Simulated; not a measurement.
**Several inputs for K2AlH2OF5**

Cell: a measured structure from the Crystallography Open Database (COD), ions relaxed with PBE at fixed cell.

Space group Cmcm (No. 63); a = 9.2000, b = 8.1190, c = 7.4860 Å.

```csv
site,Wyckoff,site symmetry,x,y,z
K,8g,..m,0.2895,0.2102,0.2500
Al,4a,2/m..,0.0000,0.0000,0.0000
H,8f,m..,0.5000,0.8847,0.1468
O,4c,m2m,0.5000,0.9597,0.2500
F13,8e,2..,0.1953,0.0000,0.0000
F17,8f,m..,0.5000,0.7233,0.9966
F21,4c,m2m,0.5000,0.5015,0.2500
```

One atom of each set is listed; the run and its k-mesh use a cell of 22 atoms with edges of 6.14, 6.14, 7.49 Å.

Reference run. Computed with an electronic-structure code: DFT, PBE, plane waves and PAW, scalar-relativistic, 420 eV cutoff, Γ-centred 4×4×3 k-points, Fermi–Dirac smearing 0.02 eV.

It gives V_zz (10²¹ V/m²) O -13.27 (η 0.85), F21 10.95 (η 0.02), H 3.50 (η 0.11), among others. Each of these runs changes the input as listed (caps on SCF iterations aside):

A. scf.mixing.preconditioner: not typed → kerker; accuracy: not typed → medium; basis.ecutwfc: not typed → 600 eV
B. scf.n_extra_bands: not typed → 8; hamiltonian.xc: pbe → r2scan

(1) Which of these changes matter for the gradients?

Answers

(1) 

| run | O V_zz (η) | F21 V_zz (η) | H V_zz (η) | largest change of a gradient tensor, all atoms | note |
| --- | --- | --- | --- | --- | --- |
| A | -13.28 (0.85) | 10.99 (0.02) | 3.45 (0.12) | 0.05 | converged |
| B | -13.63 (0.84) | 10.81 (0.02) | 3.41 (0.12) | 0.35 | converged; another functional; cutoff taken 500 eV |

Run B moves them most, on O (V_zz from -13.27 to -13.63); against its own size the tensor moves most on K among sites above 0.3 (by 0.09, V_zz from 0.60 to 0.62).

Run A changes accuracy, basis.ecutwfc together, so the table can't tell their shares apart.

Run B changes scf.n_extra_bands, hamiltonian.xc together, so the table can't tell their shares apart.

On the reference run: The lattice is static: at room temperature water may turn and average the couplings of its hydrogen. The entry's hydrogen positions were far off; the other atoms hardly move on relaxation.

Time and hardware: 3 timed runs behind this (inputs of 22 atoms) needed 30 to 86 s of wall time each, on one thread of Intel Xeon 6975P-C (Granite Rapids). Launch command: `dft run input.yaml --threads 1 --pin off --max-ram 2560MiB --backend cpu --events-out ev --progress --plain --runs-dir out`. The hosts were shared with other jobs. The program was a development build.
